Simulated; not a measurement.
The system is KI.

```xyz
2
Lattice="0.0000 3.5328 3.5328 3.5328 0.0000 3.5328 3.5328 3.5328 0.0000" Properties=species:S:1:pos:R:3 pbc="T T T"
I     3.5328    3.5328    3.5328
K     0.0000    0.0000    0.0000
```

```yaml
Program: an electronic-structure code
Task: relaxation of cell and atoms
Functional: RPBE
Potentials_or_basis: built-in PAW
Cutoff: "420 eV (not typed: the program's choice for these potentials)"
k_mesh: 7 × 7 × 7
Occupations: fermi-dirac, width 0.05 eV
Spin: no spin polarisation
```

At the start: volume 44.09 Å³/atom.

Question: Where does the relaxation end?

Answer: It ends after 5 steps and the volume is 51.06 Å³/atom (+15.8 %); space group Fm-3m (No. 225, to 0.05 Å).

Step by step:
| step | energy change (eV) | largest force (eV/Å) | volume (Å³) |
| --- | --- | --- | --- |
| 1 | 0.0000 | 0.0000 | 88.18 |
| 2 | -0.0423 | 0.0000 | 93.30 |
| 3 | -0.0660 | 0.0000 | 100.39 |
| 4 | -0.0670 | 0.0000 | 102.12 |
| 5 | -0.0674 | 0.0000 | 102.12 |

Final structure:
```cif
data_structure
_symmetry_space_group_name_H-M 'P 1'
_symmetry_Int_Tables_number 1
_cell_length_a 5.2466
_cell_length_b 5.2466
_cell_length_c 5.2466
_cell_angle_alpha 60.000
_cell_angle_beta 60.000
_cell_angle_gamma 60.000
_cell_volume 102.12
loop_
_atom_site_label
_atom_site_type_symbol
_atom_site_fract_x
_atom_site_fract_y
_atom_site_fract_z
_atom_site_occupancy
I1 I 0.50000 0.50000 0.50000 1
K1 K 0.00000 0.00000 0.00000 1
```

Caveat: the volume moved by over 15 %; the plane-wave basis is chosen anew once the cell has moved, so the energies of steps on either side of that aren't comparable; the PAW data sets come from PBE, with cores solved anew for the run's functional, which leaves a small shift of forces and pressure.

The RPBE cell relaxation behind this (2 atoms in its input) took 6.2 s of wall time on 2 threads of Arm Neoverse V1, with a peak memory of 0.37 GiB. Launch command: `dft run input.yaml --threads 2 --pin off --max-ram 5632MiB --backend cpu --events-out ev --progress --plain --runs-dir out`. The host was shared, and the program was a development build.
